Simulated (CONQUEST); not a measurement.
The system is TePd.

```
CELL_PARAMETERS angstrom
4.15210 0.00000 0.00000
0.00000 5.67190 0.00000
0.00000 0.00000 7.19165
ATOMIC_POSITIONS crystal
Te 0.00256 0.74893 0.33472
Te 0.50256 0.74893 0.83472
Te 0.49973 0.24351 0.16773
Te 0.99973 0.24351 0.66773
Pd 0.00408 0.50876 0.00764
Pd 0.50408 0.50876 0.50764
Pd 0.01144 0.00052 0.99321
Pd 0.51144 0.00052 0.49321
```

The cell isn't the ideal one: atoms moved at random, drawn with an rms of 0.05 Å.

Base run:

| Quantity | Value |
| --- | --- |
| Program | CONQUEST 1.3 |
| Functional | PBE |
| Potentials or basis | PseudoDojo NC PBE, DZP, grid cutoff 120 Ha |
| k mesh | 5 × 4 × 3 |
| Occupations | fermi-dirac, width 0.05 eV |
| Spin | no spin polarisation |

Its results: band gap on the k mesh none (metal or under the smearing width); pressure 7.2 GPa; largest force 0.587 eV/Å.

Question: The run is repeated on the same cell with these changes: potentials or basis from PseudoDojo NC PBE, DZP, grid cutoff 120 Ha to PseudoDojo NC PBE, SZ, grid cutoff 120 Ha. What comes out?

Answer: Band gap on the k mesh none (metal or under the smearing width); pressure 20.7 GPa; largest force 0.831 eV/Å.

Caveats: the box holds several primitive cells, so bands are folded and the points are those of the box's own zone; the basis of atomic orbitals isn't converged, which shifts pressures, moduli and gaps; the atomic basis is small (some runs).

Time and hardware: of two timed runs behind this (PBE single point), the shorter needed 40 s of wall time and the longer 1.7 min, on one thread of Intel Xeon Platinum 8488C (Sapphire Rapids). Launch command: `OMP_NUM_THREADS=1 Conquest`. The hosts were shared, so the times are rough.
